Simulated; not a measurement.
Crystal: CuO (Tenorite).

```
CELL_PARAMETERS angstrom
2.34185 -1.71130 0.00000
2.34185 1.71130 0.00000
-0.85003 0.00000 5.05787
ATOMIC_POSITIONS crystal
Cu 0.50000 0.00000 0.50000
Cu 0.00000 0.50000 0.00000
O 0.41840 0.58160 0.75000
O 0.58160 0.41840 0.25000
```

- Program: an electronic-structure code
- Task: relaxation of cell and atoms
- Functional: r2SCAN
- Potentials or basis: built-in PAW
- Cutoff: 500 eV (not typed: the program's choice for these potentials)
- k mesh: 10 × 10 × 5
- Occupations: fermi-dirac, width 0.05 eV
- Spin: no spin polarisation
- Hubbard terms: Cu d U = 2 eV

At the start: volume 10.13 Å³/atom.

Task: Where does the relaxation end?

Result: It ends after 16 steps and the volume is 10.79 Å³/atom (+6.4 %); space group P4_2/mmc (No. 131, to 0.05 Å).

The path:
```csv
step,energy change (eV),largest force (eV/Å),volume (Å³)
1,0.0000,0.2362,40.54
2,-0.0105,0.1991,40.80
3,-0.0362,0.1129,41.07
4,-0.0470,0.0505,43.06
5,-0.0614,0.0365,42.97
6,-0.0680,0.0036,42.92
7,-0.0683,0.0017,42.94
8,-0.0684,0.0004,42.95
9,-0.0766,0.0000,42.95
10,-0.0781,0.0293,43.20
11,-0.0789,0.0224,43.19
12,-0.0797,0.0016,43.13
13,-0.0797,0.0044,43.16
14,-0.0797,0.0014,43.13
15,-0.0797,0.0001,43.14
16,-0.0801,0.0000,43.14
```

Final structure:
```
CELL_PARAMETERS angstrom
2.04914 -2.04440 0.15876
2.04914 2.04440 0.15876
-0.40089 0.00000 5.11803
ATOMIC_POSITIONS crystal
Cu 0.50000 0.00000 0.50000
Cu 0.00000 0.50000 0.00000
O 0.49976 0.50024 0.75000
O 0.50024 0.49976 0.25000
```

Caveat: the plane-wave basis is chosen anew once the cell has moved, so the energies of steps on either side of that aren't comparable; the run has no spin polarisation; U without spin polarisation on a metal has little footing; the PAW data sets come from PBE, with cores solved anew for the run's functional, which leaves a small shift of forces and pressure.

Run time: the r2SCAN+U cell relaxation behind this (4 atoms in its input) took 3.2 min on 2 threads of Arm Neoverse V2, with a peak memory of 0.7 GiB. Launch command: `dft run input.yaml --threads 2 --pin off --max-ram 5632MiB --backend cpu --events-out ev --progress --plain --runs-dir out`. The host was shared with other jobs. The program was a development build.
